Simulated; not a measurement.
# Stress against strain in HfB2

```xyz
3
Lattice="3.1400 0.0000 0.0000 -1.5700 2.7193 0.0000 0.0000 0.0000 3.4800" Properties=species:S:1:pos:R:3 pbc="T T T"
Hf    0.0000    0.0000    0.0000
B     0.0000    1.8129    1.7400
B     1.5700    0.9064    1.7400
```

Atoms are numbered in the order listed.

The cell is COD entry 1510711, as deposited and not checked against the literature; nothing was relaxed.

Spin–orbit coupling is left out, though it moves levels of the heavy atoms by tenths of an eV or more.

All numbers below come from DFT, PBE, all-electron LAPW, scalar-relativistic.

Settings: a Γ-centred 13×13×11 k mesh, Fermi–Dirac smearing of 0.05 eV, basis error target 0.5 meV/atom, no spin polarisation.

The strain is applied along the Cartesian axes of the cell as listed (γ is the engineering shear, twice εxy = εyz = εzx). Fractional coordinates are held (clamped ions).

σ is the change of stress from the unstrained cell, whose pressure is 1.43 GPa (positive in compression); in σ tension is positive, so slopes are stress–strain coefficients at that pressure. In a metal the k mesh adds noise.

Only quantities that a quadratic follows smoothly over the whole series are listed; rougher ones are left out.

| γ | σxy (GPa) | σyz (GPa) |
| --- | --- | --- |
| -0.0300 | -8.42 | -8.19 |
| -0.0200 | -5.56 | -5.40 |
| -0.0100 | -2.76 | -2.67 |
| 0.0000 | 0.00 | 0.00 |
| 0.0100 | 2.69 | 2.61 |
| 0.0300 | 7.83 | 7.61 |

(1) Fit the series and read off the stiffness at zero strain.

(2) One run, at γ = 0.0200, is withheld. Predict its row.

## Answers

(1) Least-squares fits y = p0 + p1 x + p2 x² to the rows give σxy (GPa): p1 = 271, p2 = -330; σyz (GPa): p1 = 263, p2 = -320.

(2) The fits give 5.29, 5.14; the run gave 5.31, 5.15.

Run times: 7 timed runs behind this (inputs of 3 atoms) needed 35 s to 3 min of wall time each (median 2.9 min), on one thread of Intel Xeon Platinum 8488C (Sapphire Rapids), where recorded. Launch command of the longest: `dft run input.yaml --threads 1 --pin off --max-ram 6144MiB --backend cpu --events-out ev --progress --plain --runs-dir out`. Some hosts were shared with other jobs. The program was a development build.
